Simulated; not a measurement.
InBi, DFT, PBE, PAW with the program's default frozen-core files, scalar-relativistic, run on 1 thread of AMD EPYC (Zen 3) on a shared host.

The cell is COD entry 1527698, as deposited and not checked against the literature; nothing was relaxed. It differs from other determinations. The listed cell was then made from it by scaling, straining or moving an atom.

Command: `dft run input.yaml --threads 1 --pin off --max-ram 4096MiB --backend cpu --events-out ev --progress --plain --runs-dir out`

```yaml
crystal:
  lattice:
    - [4.9217743439, 0.0, 0.0]
    - [0.0, 4.9217743439, 0.0]
    - [0.0, 0.0, 4.7812087854]
  atoms:
    - { symbol: In, position: [0.0, 0.0, 0.0] }
    - { symbol: In, position: [0.5, 0.5, 0.0] }
    - { symbol: Bi, position: [0.0, 0.5, 0.3855] }
    - { symbol: Bi, position: [0.5, 0.0, 0.6145] }
kpoints:
  mp_grid: { grid: [8, 8, 9] }
scf:
  occupations: { method: fermi_dirac, width: 0.05 }
hamiltonian:
  xc: pbe
  pseudopotentials: { kind: paw }
output:
  forces: true
  stress: true
  eigenvalues: true
  efg: { contact_densities: true }
  write_density: true
  write_potential: true
  elf: true
  volumetric_format: npy
```

(1) How large is the problem that the program sets up?

(2) Estimate the wall time and the peak memory.

(3) And the same cell and mesh by full-potential LAPW, asked for forces, stress, eigenvalues, on the same hardware?

Answers

(1) 75 irreducible k-points, 2275 plane waves at Γ, 34 bands.

(2) 35 s of wall time for 6 SCF iterations, with a peak of 0.6 GiB. Times on shared machines scatter by tens of per cent.

(3) 2.7 min, peak memory 0.94 GiB.
